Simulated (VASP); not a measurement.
# Plane-wave cutoff (eV) for one kind of calculation, how far the need varies

VASP 6.6.1, self-consistent run with PBE. Wanted: energy within 10 meV/atom.

For each material the setting was tightened step by step while the others stayed fixed. A value counts as enough if it and every tighter one keep the quantity within half of the tolerance of the tightest run.

| Material | Plane-wave cutoff (eV) |
|---|---|
| Sn (I4/mmm) | 240 |
| CdSe (P3m1) | 280 |
| HfS₂ (sheet) | 300 |
| SiBrCl₃ (molecule in box) | 340 |
| SiO₂ (P1) | 600 |
| HfO₂ (Imm2) | 600 |

## The tuned input of one series: CdSe (P3m1), self-consistent run

PBE; PAW potentials Cd, Se (PBE set).

INCAR:
```
ADDGRID = False
ALGO = Normal
EDIFF = 0.001
EFERMI = MIDGAP
ENCUT = 280
GGA = PE
GGA_COMPAT = True
ISIF = 2
ISMEAR = 0
LASPH = False
LCHARG = False
LREAL = False
LWAVE = False
NBANDS = 19
NELM = 120
PREC = Normal
SIGMA = 0.03
```

KPOINTS:
```
Automatic mesh
0
Gamma
  5 5 3
  0 0 0
```

POSCAR:
```
CdSe
1.0
    4.3000000000      0.0000000000      0.0000000000
   -2.1500000000      3.7239092363      0.0000000000
    0.0000000000      0.0000000000      7.1253000000
Cd Se
2 2
Direct
    0.6666666700      0.3333333300      0.5000000000
    0.3333333300      0.6666666700      0.0000000000
    0.6666666700      0.3333333300      0.8850000000
    0.3333333300      0.6666666700      0.3906980100
```

Commands:
```
cat potpaw_PBE.64/Cd/POTCAR potpaw_PBE.64/Se/POTCAR > POTCAR
mpirun -np 1 vasp_std > vasp.out
```

Space groups are those of the cells as run; some cells were distorted on purpose.

Run times: 6 timed runs behind this (PBE relaxation) took 9.7 to 47 min of wall time each (median 17 min), on 1 to 8 MPI ranks of various AMD EPYC and Intel Xeon processors. Launch command of the longest: `mpirun -np 1 vasp_gam > vasp.out`. The hosts were shared with other jobs.
